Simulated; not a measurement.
**CoNiO2: the effect of target pressure**

Crystal: CoNiO2.

```
Ni Co O
1.0
     3.01433    0.00000    0.00000
     0.00000    3.01433    0.00000
     0.00000    0.00000    4.22229
Ni Co O
1 1 2
Direct
  0.00000 0.00000 0.00000
  0.50000 0.50000 0.50000
  0.00000 0.00000 0.50000
  0.50000 0.50000 0.00000
```

The cell comes from a database or a generator and needn't be the stable form of this composition.

Alike in all runs:

* Program: an electronic-structure code
* Task: relaxation of cell and atoms
* Functional: PBEsol
* Potentials or basis: all-electron LAPW, scalar-relativistic
* Basis error allowed: 0.002 eV/atom
* k mesh: 9 × 9 × 6
* Occupations: fermi-dirac, width 0.05 eV
* Spin: collinear spin, ferromagnetic start
* Starting moments: [1.0, 2.0, 0.0, 0.0] μB

Each run relaxes the cell or the atoms first.

```csv
target pressure,relaxed volume (Å³/atom),moment (μB)
0 GPa,8.76,3.24
5 GPa,8.53,2.97
10 GPa,8.34,2.76
20 GPa,?,?
30 GPa,7.77,1.92
```

Q: What does the run with target pressure 20 GPa give?

A: Relaxed volume 8.04 Å³/atom; moment 2.58 μB.

Worked out: In Murnaghan's law V^(-B') rises as a straight line in P. The other rows fit best with B' = 5.5, V0 = 8.76 Å³/atom and B0 = 177 GPa, which gives 8.02 Å³/atom at 20 GPa, against the run's 8.04. A parabola through the other rows of the moment, of slope -0.0415 μB per GPa there, gives 2.31 μB, against the run's 2.58.

Caveats: the volume moved by over 15 % (some runs).

Run times: 5 timed runs behind this (PBEsol cell relaxation; inputs of 4 atoms) took 5.5 to 13 min of wall time each (median 6.1 min), on 4 threads of Intel Xeon at 2.5 GHz (Skylake/Cascade Lake). Launch command: `dft run input.yaml --threads 4 --pin off --max-ram 12288MiB --backend cpu --events-out ev --progress --plain --runs-dir out`. The hosts were shared with other jobs. The program was a development build.
